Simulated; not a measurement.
What a change of settings does to a run on Te2Pd

The geometry is COD entry 1539191, unchecked; take it as a test cell. It is an old determination, and later ones may differ.

First run: DFT, PBE, all-electron PAW with datasets made for the crystal, scalar-relativistic.

Command: `dft run input.yaml --threads 1 --pin off --max-ram 3072MiB --backend cpu --events-out ev --progress --plain --runs-dir out` The run took 47 s on 1 thread of Intel(R) Xeon(R) Platinum 8375C CPU @ 2.90GHz (Ice Lake) (shared host), peak memory 0.79 GiB.

```yaml
crystal:
  lattice:
    - [4.0279998586, 0.0, 0.0]
    - [-2.0139999293, 3.488350204, 0.0]
    - [0.0, 0.0, 5.118]
  atoms:
    - { symbol: Te, position: [0.3333333333, 0.6666666667, 0.25] }
    - { symbol: Te, position: [0.6666666667, 0.3333333333, 0.75] }
    - { symbol: Pd, position: [0.0, 0.0, 0.0] }
kpoints:
  mp_grid: { grid: [12, 12, 8] }
  band_path:
    path:
      - [0.0, 0.0, 0.0]
      - [0.5, 0.0, 0.0]
      - [0.3333333333, 0.3333333333, 0.0]
      - [0.0, 0.0, 0.0]
      - [0.0, 0.0, 0.5]
      - [0.5, 0.0, 0.5]
      - [0.3333333333, 0.3333333333, 0.5]
      - [0.0, 0.0, 0.5]
      - [0.5, 0.0, 0.5]
    npoints: 8
scf:
  occupations: { method: fermi_dirac, width: 0.03 }
hamiltonian:
  xc: pbe
  pseudopotentials: { kind: all_electron, datasets: crystal }
output:
  forces: true
  stress: true
  eigenvalues: true
  efg: { contact_densities: true }
```

Result: converged; pressure 7.50 GPa; largest force 1.020 eV/Å; no gap on the k mesh; 10 SCF iterations.

Spin polarisation is left out, and whether a magnetic state lies lower isn't shown here.

No spin–orbit coupling, which matters for the heavy atoms here.

The input is then changed:

```diff
@@ -9,5 +9,5 @@
     - { symbol: Pd, position: [0.0, 0.0, 0.0] }
 kpoints:
-  mp_grid: { grid: [12, 12, 8] }
+  mp_grid: { grid: [8, 8, 5] }
   band_path:
     path:
```

**Question.** What does the second run give?

**Answer.** It converged; energy at zero smearing -0.1 meV/atom from the first run; pressure 7.56 GPa; largest force 0.997 eV/Å; no gap on the k mesh; 10 SCF iterations.

The results part of its log:

```
SCF 1 converged in 10 iterations: F = -507076.251324 eV  dr2 = 5.65e-8
  Residual-converged pass: ⟨swp⟩=4.0  Hψ=1743  notcnv=0  max |occ|·‖R‖ = 6.4e-6 eV (tolerance 6.5e-6 eV)  dr2=5.12e-8  dr2_onsite=1.30e-8  max |Δocc| = 3.6e-9
  greatest PAW one-centre occupation: 0.883 electrons in one spin orbital (limit 2), on the Pd atom at site 2 (counted from 0), in its partial waves of l = 2
NSCF: frozen V_eff on 65 k-points
SCF converged after 10 iterations
Free energy (F): -507076.251324 eV
Harris-Foulkes:  -507076.251324 eV  (|F-HF|=1.39e-8)
Internal energy: -507076.244759 eV  (E = F + TS)
E sigma→0 (E₀):  -507076.248041 eV
Entropy (-TS):   -0.006565 eV (-2.188 meV/atom)
Past the cutoff: the bands carry plane waves up to 1.75 times it, of which those up to 1.5 times it add -0.000340 eV an atom, each by itself; the spheres take 0.000294 eV an atom off the energy for waves past 1.75 times it
By the cutoff:   a pressure is off by up to 0.007 GPa (1.2 times the spheres' own share and the shells' term, over an atom's volume, and 0.004 GPa: a bound that held against runs at twice the plane waves)
Past the cutoffs: a stress includes 0.0033 GPa for waves and charges beyond them, in addition to the slope of what the spheres take
In the spheres:  the bands' charges fall short by 1.6e-6 e at most (sound up to 1e-3), those of shells solved beside the bands by 5.5e-7 e (sound up to 5e-4)
Fermi energy:    15.534287 eV
--- Per-component energies (eV) ---
  The terms above E_closure are by the made datasets' own strengths, without shells solved beside the bands.
--- Forces (eV/Å), atoms counted from 1 ---
  atom   1  Te     0.00000000     0.00000000     0.99748867
  atom   2  Te     0.00000000     0.00000000    -0.99748867
  atom   3  Pd     0.00000000     0.00000000     0.00000000
  max |Σ_I F_I| component: 0.00e0 eV/Å
--- Stress (GPa, compression-positive) ---
        8.082216       0.000000       0.000000
        0.000000       8.082216       0.000000
       -0.000000       0.000000       6.503850
  P = ⅓ Tr σ = 7.5561 GPa (75.561 kbar)
  It holds what live shells' own plane waves past their cutoff add
--- PAW observables at the nuclei: V_zz in 10²¹ V/m², potentials from the cell's mean, atoms counted from 1 ---
  atom   1  Te V_zz =    +7.705190   η = 0.0000   by run symmetry: allowed
            electrostatic potential = -8651.730171 V   contact ρ = 1468601.428656 e/Å³
  atom   2  Te V_zz =    +7.705190   η = 0.0000   by run symmetry: allowed
            electrostatic potential = -8651.730171 V   contact ρ = 1468601.428656 e/Å³
  atom   3  Pd V_zz =    +1.653130   η = 0.0000   by run symmetry: allowed
            electrostatic potential = -7248.559451 V   contact ρ = 865668.254487 e/Å³
--- Band table (eV; the first three rows and the last of 40) ---
  k-point 0: bands = ["1.7410", "5.1934", "9.2003", "9.9910", "9.9910", "11.7873", "11.7873", "13.0716", "15.3019", "15.3019", "16.3532", "16.3532", "17.2869", "18.4924"]
  k-point 1: bands = ["1.9278", "4.6130", "9.9072", "10.0200", "10.0200", "11.7763", "11.7763", "13.1387", "15.0156", "15.0156", "16.4537", "16.7458", "16.7458", "18.8190"]
  k-point 2: bands = ["2.4226", "3.6461", "10.0682", "10.0682", "11.0161", "11.7605", "11.7605", "13.4420", "14.6985", "14.6985", "14.9935", "17.2845", "17.2845", "19.7680"]
  k-point 39: bands = ["3.9226", "4.0411", "9.4458", "9.7478", "10.6657", "11.2878", "11.6349", "11.9643", "12.1537", "12.7693", "13.0786", "17.2911", "17.8335", "21.7770"]
```
